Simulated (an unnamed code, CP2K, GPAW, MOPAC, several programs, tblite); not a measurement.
## What each method gives for HfS2 (P-3m1)

A 3-atom cell of HfS2 (P-3m1) from a materials database, relaxed with r2SCAN+rVV10 in the unnamed code, was computed with several methods. It is trigonal, P-3m1 (No. 164); a = 3.630 Å, c = 5.879 Å in the conventional setting, 22.36 Å³ an atom. Around Hf lie 6 S at 2.54 Å; around S lie 3 Hf at 2.54 Å. No spin polarisation and no zero-point or thermal motion.

Space group P-3m1 (No. 164). a = 3.630 Å, b = 3.630 Å, c = 5.879 Å, α = 90.00°, β = 90.00°, γ = 120.00°

| atom | site | symmetry | x | y | z |
| --- | --- | --- | --- | --- | --- |
| Hf | 1a | -3m. | 0.0000 | 0.0000 | 0.0000 |
| S | 2d | 3m. | 0.6667 | 0.3333 | 0.7554 |

Gaps and times are for a single point on this cell; volume and bulk modulus come from each method's own relaxation or energy curve at fixed shape, which is too stiff where a cell has free coordinates or axes. Times are rough, from shared hosts (Arm Neoverse V1), and each method has its own mesh and cell size. A double dagger marks a value from a curve with shape and coordinates held. PM7 (MOPAC): levels, charges or heat of formation failed a check of plausibility, so no values are given. PM7 (MOPAC), GFN1-xTB (tblite), GFN2-xTB (tblite) treat a cluster of cells at its zone centre, which samples few k points: where these miss a band edge, the gap comes out too large for that reason alone. Gaps from k meshes are read at a limited set of points (mesh, symmetry points, PBE's band edges), so each method's own least gap may be somewhat smaller. xTB and the PM methods were fitted mostly to molecules, and can miss a solid's gap by electronvolts. Minimal bases can be far off for gaps. Curves at held shape can't give the bulk modulus of a layered or molecular crystal, so none is listed. GLLB-SC's gap includes the derivative discontinuity. d marks a direct gap, i an indirect one (no mark: not told apart), a dash a value that wasn't computed or didn't pass its checks.

```
                              method              kind  gap (eV)  own volume (Å³/atom)  bulk modulus (GPa)  atoms computed  processor time
light PBE (260 eV and a coarse mesh)  light plane-wave    1.00 i                22.89‡                   –               3           1.4 s
                   GFN1-xTB (tblite)     tight binding      0.96                22.95‡                   –              54               –
                   GFN2-xTB (tblite)     tight binding      0.66                     –                   –              54               –
                                 PBE         semilocal    1.03 i                     –                   –               3             7 s
                      PBE/SZV (CP2K)       small basis    0.73 i                20.42‡                   –               3               –
                              r2SCAN         semilocal    1.34 i                     –                   –               3            17 s
                     PBE/DZVP (CP2K)       small basis    1.14 i                22.39‡                   –               3               –
                         PM7 (MOPAC)    semi-empirical         –                     –                   –              54               –
                      GLLB-SC (GPAW)   model potential      2.10                     –                   –               3               –
              PBE/single zeta (GPAW)       small basis    1.03 i                     –                   –               3               –
```

Against r2SCAN (1.34 eV) and with closed or daggered gaps left aside, the nearest gap at the points sampled is that of PBE/DZVP (CP2K) (-0.20 eV) and the farthest that of GLLB-SC (GPAW) (+0.76 eV). r2SCAN is only a yardstick of convenience: semilocal gaps usually lie below measured ones, which GLLB-SC and hybrids aim to mend.

Runs without a result: PM6 (MOPAC) (single point, out of time).

No spin-orbit coupling is included; it can move band edges with weight on the heavy atoms by tenths of an eV.
